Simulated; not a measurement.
CaC2:

```
Ca C
1.0
    -1.93430    1.93430    3.20211
     1.93430   -1.93430    3.20211
     1.93430    1.93430   -3.20211
Ca C
1 2
Cartesian
  0.0000 0.0000 0.0000
  0.0000 0.0000 2.5752
  0.0000 0.0000 3.8290
```

The cell comes from a database or a generator and needn't be the stable form of this composition.

| Quantity | Value |
| --- | --- |
| Program | unnamed code |
| Task | relaxation of cell and atoms |
| Functional | RPBE |
| Potentials or basis | built-in PAW |
| Cutoff | 420 eV (not typed: the program's choice for these potentials) |
| k mesh | 10 × 10 × 10 |
| Occupations | fermi-dirac, width 0.05 eV |
| Spin | no spin polarisation |

At the start: volume 15.97 Å³/atom.

Task: Where does the relaxation end?

Result: It ends after 8 steps and the volume is 16.88 Å³/atom (+5.7 %); space group I4/mmm (No. 139, to 0.05 Å).

Step by step:
```csv
step,energy change (eV),largest force (eV/Å),volume (Å³)
1,0.0000,0.7251,47.92
2,-0.0123,0.3561,52.17
3,-0.0231,0.0391,50.65
4,-0.0234,0.0032,50.51
5,-0.0271,0.0002,50.51
6,-0.0270,0.0265,50.61
7,-0.0270,0.0008,50.64
8,-0.0272,0.0009,50.64
```

Final structure:
```
Ca C
1.0
    -1.98177    1.98177    3.22339
     1.98177   -1.98177    3.22339
     1.98177    1.98177   -3.22339
Ca C
1 2
Direct
  0.00000 0.00000 0.00000
  0.40188 0.40188 0.00000
  0.59812 0.59812 0.00000
```

Caveat: the plane-wave basis is chosen anew once the cell has moved, so the energies of steps on either side of that aren't comparable; the PAW data sets come from PBE, with cores solved anew for the run's functional, which leaves a small shift of forces and pressure.

Time and hardware: the RPBE cell relaxation behind this (3 atoms in its input) took 16 s of wall time on 2 threads of Intel Xeon Platinum 8259CL (Skylake/Cascade Lake), with a peak memory of 0.44 GiB. Launch command: `dft run input.yaml --threads 2 --pin off --max-ram 5632MiB --backend cpu --events-out ev --progress --plain --runs-dir out`. The host was shared with other jobs. The program was a development build.
